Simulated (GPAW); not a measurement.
The system is Sb.

```
Sb
1.0
     2.15420    1.24373    3.75800
    -2.15420    1.24373    3.75800
     0.00000   -2.48746    3.75800
Sb
2
Cartesian
  0.0000 0.0000 8.6416
  0.0000 0.0000 2.6324
```

* Program: GPAW 26.7.0
* Task: relaxation of cell and atoms
* Functional: BP86
* Potentials or basis: PAW data sets generated in the run's folder for this functional
* Cutoff: 600 eV
* Basis: pw
* k mesh: 5 × 5 × 5
* Occupations: fermi-dirac, width 0.05 eV
* Spin: no spin polarisation

At the start: pressure 2.9 GPa; volume 30.21 Å³/atom.

Task: Where does the relaxation end?

Result: Over 11 steps the energy falls by 18.7 meV/atom and the volume is 32.27 Å³/atom (+6.8 %); space group R-3m (No. 166, to 0.05 Å).

Step by step:
```
step  energy change (eV)  largest force (eV/Å)  pressure (GPa)  volume (Å³)
   1              0.0000                0.0175            2.95        60.41
   2             -0.0121                0.0697            2.21        61.13
   3             -0.0314                0.1967            0.10        63.58
   4             -0.0328                0.1844           -0.09        63.91
   5             -0.0360                0.0966           -0.29        64.57
   6             -0.0369                0.0287           -0.16        64.61
   7             -0.0371                0.0026            0.00        64.48
   8             -0.0371                0.0084            0.07        64.41
   9             -0.0373                0.0123            0.14        64.35
  10             -0.0374                0.0113            0.15        64.40
  11             -0.0375                0.0053            0.09        64.55
```

Final structure:
```
Sb
1.0
     2.19941    1.26983    3.85200
    -2.19941    1.26983    3.85200
     0.00000   -2.53965    3.85200
Sb
2
Direct
  0.76946 0.76946 0.76946
  0.23054 0.23054 0.23054
```

Caveat: the real-space grid changes only in steps as the cell moves.

The BP86 cell relaxation behind this (2 atoms in its input) took 4.2 min of wall time on one thread of Arm Neoverse V1. The host was shared with other jobs, which can slow a run.
